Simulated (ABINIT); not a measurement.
Runs of ABINIT 10.8.3 (patched build) on Mg2Ge. Symmetry: Fm-3m, No. 225, cubic system. The conventional cell has a = 6.378 Å, b = 6.378 Å, c = 6.378 Å, α = 90.00°, β = 90.00°, γ = 90.00°. Ge (site symmetry m-3m) has 8 Mg at 2.76 Å as nearest neighbours. Around Mg (site symmetry -43m) lie 4 Ge at 2.76 Å. 

```csv
task,level,spin,cutoff (eV),fine-grid cutoff,gap on the mesh (eV),pressure (GPa),V0 of scaled cells (Å³/atom),B0 (GPa)
band structure,PBE,off,599,1197.3 eV,0.29,0.8,-,-
equation of state,revPBE,off,707,1306.15 eV,-,-,(b),47
band structure,PBE,"SOC, no magnetisation",599,1197.3 eV,(a),0.8,-,-
equation of state,PW91,off,707,1306.15 eV,-,-,22.01,50
equation of state,WC,off,707,1306.15 eV,-,-,21.52,(c)
```

Alike in all rows: potentials or basis JTH PAW PBE v2.0; cell as given; k mesh 7 × 7 × 7; smearing fermi-dirac 0.05 eV.

Task: Fill in the values left out.

Result: (a) 0.22; (b) 22.56; (c) 53.

Caveats: pressures at fixed basis lie under the slope of the energies (some runs); the PAW data sets were made with another functional, which shifts forces and pressure a little (some runs); the mesh misses the band edges, which the band path finds closer together (some runs).

A k mesh can miss the band edges, and rows without SOC leave out spin-orbit coupling on Ge.

Wall-clock times with 3 atoms in the input: PBE band structure, 3.2 min; WC equation of state, 4.8 min; revPBE equation of state, 4.8 min; PW91 equation of state, 5.5 min; PBE band structure with spin-orbit coupling, 16 min. They ran on one thread of Arm Neoverse V1. Launch command: `abinit run.abi > log 2>&1`. The times give a sense of scale, and aren't a controlled comparison. The hosts were shared, so the times are rough.
